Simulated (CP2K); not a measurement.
A run of CP2K 2026.2 is set up as follows.

File nai_charges.inp:

```
&GLOBAL
  PROJECT nai_charges
  RUN_TYPE ENERGY_FORCE
  PRINT_LEVEL LOW
&END GLOBAL
&FORCE_EVAL
  METHOD QS
  STRESS_TENSOR ANALYTICAL
  &DFT
    BASIS_SET_FILE_NAME BASIS_MOLOPT_UZH
    POTENTIAL_FILE_NAME POTENTIAL_UZH
    &MGRID
      CUTOFF 1400
      REL_CUTOFF 60
      NGRIDS 4
    &END MGRID
    &QS
      METHOD GPW
      EPS_DEFAULT 1.0E-9
    &END QS
    &KPOINTS
      SCHEME MONKHORST-PACK 7 7 7
      GAMMA_CENTERED T
      SYMMETRY T
      SYMMETRY_BACKEND SPGLIB
    &END KPOINTS
    &SCF
      SCF_GUESS ATOMIC
      EPS_SCF 1.0E-6
      MAX_SCF 100
      ADDED_MOS 10
      CHOLESKY OFF
      EPS_EIGVAL 1.0E-7
      &DIAGONALIZATION ON
        ALGORITHM STANDARD
      &END DIAGONALIZATION
      &MIXING ON
        METHOD BROYDEN_MIXING
        ALPHA 0.4
        BETA 1.5
        NBUFFER 8
      &END MIXING
      &SMEAR ON
        METHOD FERMI_DIRAC
        ELECTRONIC_TEMPERATURE 580.23
      &END SMEAR
    &END SCF
    &XC
      &XC_FUNCTIONAL
        &LDA_X
        &END LDA_X
        &LDA_C_PW
        &END LDA_C_PW
      &END XC_FUNCTIONAL
    &END XC
    &PRINT
      &KPOINTS ON
      &END KPOINTS
      &MULLIKEN ON
      &END MULLIKEN
      &MO ON
        ENERGIES T
        OCCUPATION_NUMBERS T
        &EACH
          QS_SCF 0
        &END EACH
        ADD_LAST NUMERIC
      &END MO
      &LOWDIN ON
      &END LOWDIN
      &HIRSHFELD ON
        SHAPE_FUNCTION DENSITY
      &END HIRSHFELD
      &VORONOI ON
        VORONOI_RADII UNITY
      &END VORONOI
      &E_DENSITY_CUBE ON
        STRIDE 2
      &END E_DENSITY_CUBE
      &V_HARTREE_CUBE ON
        STRIDE 2
      &END V_HARTREE_CUBE
      &ELF_CUBE ON
        STRIDE 2
      &END ELF_CUBE
    &END PRINT
  &END DFT
  &SUBSYS
    &CELL
      A 4.5769607733 0.0000000000 0.0000000000
      B 2.2884803866 3.9637643018 0.0000000000
      C 2.2884803866 1.3212547673 3.7370728224
      PERIODIC XYZ
    &END CELL
    &COORD
      SCALED
      I   0.5000000000 0.5000000000 0.5000000000
      Na  0.0000000000 0.0000000000 0.0000000000
    &END COORD
    &KIND I
      BASIS_SET TZVP-MOLOPT-PBE-GTH-q7
      POTENTIAL GTH-PBE-q7
    &END KIND
    &KIND Na
      BASIS_SET TZVP-MOLOPT-PBE-GTH-q9
      POTENTIAL GTH-PBE-q9
    &END KIND
    &PRINT
      &ATOMIC_COORDINATES ON
      &END ATOMIC_COORDINATES
      &CELL ON
      &END CELL
    &END PRINT
  &END SUBSYS
  &PRINT
    &FORCES ON
    &END FORCES
    &STRESS_TENSOR ON
    &END STRESS_TENSOR
  &END PRINT
&END FORCE_EVAL
```

Potentials or basis: POTENTIAL_UZH I GTH-PBE-q7, Na GTH-PBE-q9; TZVP-MOLOPT-PBE-GTH basis.

Command:

```bash
$ OMP_NUM_THREADS=1 cp2k.psmp -i nai_charges.inp -o nai_charges.out
```

(1) What does it give for the Mulliken charges?

(2) What does it give for the Hirshfeld charges?

(3) Estimate the band gap on the k mesh.

(4) Predict the Voronoi charges.

## Answers

(1) I -0.51; Na +0.51 e.

(2) I -0.16; Na +0.16 e.

(3) 3.22 eV, direct.

(4) I -0.01; Na +0.01 e.

Caveat: spin-orbit coupling is left out, which moves the levels of the heavy elements; the basis of atomic orbitals isn't converged, which shifts pressures, moduli and gaps.

Cost: the CP2K run behind this (2 atoms in its input) needed 25 s of wall time on one thread of Arm Neoverse V1. The host was shared with other jobs.
